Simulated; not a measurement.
# Zr2Cu: projected DOS by orbital

```yaml
crystal:
  lattice:
    - [-1.61084, 1.61084, 5.58908]
    - [1.61084, -1.61084, 5.58908]
    - [1.61084, 1.61084, -5.58908]
  atoms:
    - { symbol: Zr, position: [0.34627, 0.34627, 0.00000] }
    - { symbol: Zr, position: [0.65373, 0.65373, 0.00000] }
    - { symbol: Cu, position: [0.00000, 0.00000, 0.00000] }
```

Atom numbers follow the list: Zr1, Zr2, Cu3.

Structure from Materials Project entry mp-193 (possibly hypothetical), not relaxed further.

Spin polarisation is left out, and whether a magnetic state lies lower isn't shown here.

These are results of an electronic-structure code, DFT, r2SCAN, all-electron LAPW, scalar-relativistic, not measurements.

Numerical set-up: a Γ-centred 16×16×16 k mesh, Fermi–Dirac smearing of 0.08 eV, basis error target 1 meV/atom, no spin polarisation.

States per eV for one atom of each kind, in 0.4 eV bins named by their centres, from the Fermi level, projected on a minimal set of Löwdin-orthogonalised atomic shells; orbitals are real harmonics on the Cartesian axes, equal curves share a column, and empty bins are left out, as is all above 3.0 eV, near the top of the computed bands.

Zr1 4d:

```
# E all dz2 dxz=dyz dx2-y2 dxy
-5.9 0.01 0.00 0.00 0.00 0.00
-5.5 0.03 0.00 0.01 0.00 0.00
-5.1 0.06 0.00 0.02 0.00 0.01
-4.7 0.16 0.01 0.06 0.00 0.02
-4.3 0.23 0.03 0.05 0.00 0.11
-3.9 0.52 0.13 0.07 0.14 0.11
-3.5 0.55 0.15 0.10 0.10 0.09
-3.1 0.22 0.03 0.05 0.06 0.02
-2.7 0.26 0.06 0.05 0.02 0.09
-2.3 0.49 0.09 0.08 0.03 0.21
-1.9 0.63 0.10 0.14 0.05 0.20
-1.5 0.93 0.07 0.22 0.27 0.16
-1.1 1.41 0.10 0.29 0.57 0.17
-0.7 1.69 0.59 0.35 0.23 0.17
-0.3 0.53 0.12 0.13 0.06 0.08
0.1 0.65 0.09 0.17 0.15 0.08
0.5 1.37 0.18 0.21 0.55 0.22
0.9 0.89 0.15 0.17 0.27 0.12
1.3 1.55 0.37 0.29 0.34 0.26
1.7 2.21 0.48 0.48 0.24 0.54
2.1 1.18 0.36 0.20 0.15 0.28
2.5 0.69 0.12 0.13 0.10 0.21
```

Cu3 3d:

```
# E all dz2 dxz=dyz dx2-y2 dxy
-5.9 0.01 0.00 0.00 0.00 0.00
-5.5 0.01 0.00 0.00 0.01 0.00
-5.1 0.05 0.01 0.00 0.04 0.00
-4.7 0.24 0.01 0.00 0.21 0.01
-4.3 0.45 0.14 0.02 0.15 0.12
-3.9 4.77 1.04 0.63 1.44 1.04
-3.5 11.56 2.41 2.88 1.12 2.27
-3.1 4.18 0.41 0.94 0.73 1.16
-2.7 0.75 0.15 0.11 0.34 0.04
-2.3 0.64 0.10 0.08 0.35 0.03
-1.9 0.42 0.07 0.05 0.20 0.05
-1.5 0.31 0.13 0.04 0.08 0.02
-1.1 0.33 0.12 0.03 0.13 0.02
-0.7 0.35 0.28 0.02 0.02 0.01
-0.3 0.06 0.02 0.01 0.02 0.01
0.1 0.09 0.02 0.00 0.06 0.00
0.5 0.15 0.04 0.01 0.09 0.01
0.9 0.05 0.01 0.01 0.01 0.01
1.3 0.07 0.01 0.02 0.00 0.02
1.7 0.12 0.01 0.03 0.00 0.06
2.1 0.09 0.00 0.03 0.00 0.04
2.5 0.05 0.00 0.02 0.00 0.00
```

Zr1 5s:

```
# E all
-7.1 0.01
-6.7 0.05
-6.3 0.08
-5.9 0.10
-5.5 0.10
-5.1 0.09
-4.7 0.09
-4.3 0.12
-3.9 0.23
-3.5 0.13
-3.1 0.11
-2.7 0.13
-2.3 0.18
-1.9 0.18
-1.5 0.10
-1.1 0.11
-0.7 0.09
-0.3 0.05
0.1 0.07
0.5 0.11
0.9 0.05
1.3 0.03
1.7 0.03
2.1 0.04
2.5 0.04
```

Cu3 4s:

```
# E all
-7.1 0.01
-6.7 0.07
-6.3 0.12
-5.9 0.19
-5.5 0.21
-5.1 0.25
-4.7 0.37
-4.3 0.28
-3.9 0.16
-3.5 0.09
-3.1 0.05
-2.7 0.07
-2.3 0.10
-1.9 0.06
-1.5 0.04
-1.1 0.15
-0.7 0.12
-0.3 0.03
0.1 0.04
0.5 0.08
0.9 0.02
1.3 0.02
1.7 0.05
2.1 0.05
2.5 0.01
```

The run behind this (3 atoms in its input) took 3.6 min on one thread (processor not recorded). The command was `dft run input.yaml --threads 1 --pin off --max-ram 4096MiB --backend cpu --events-out ev --progress --plain --runs-dir out`. The program was a development build.
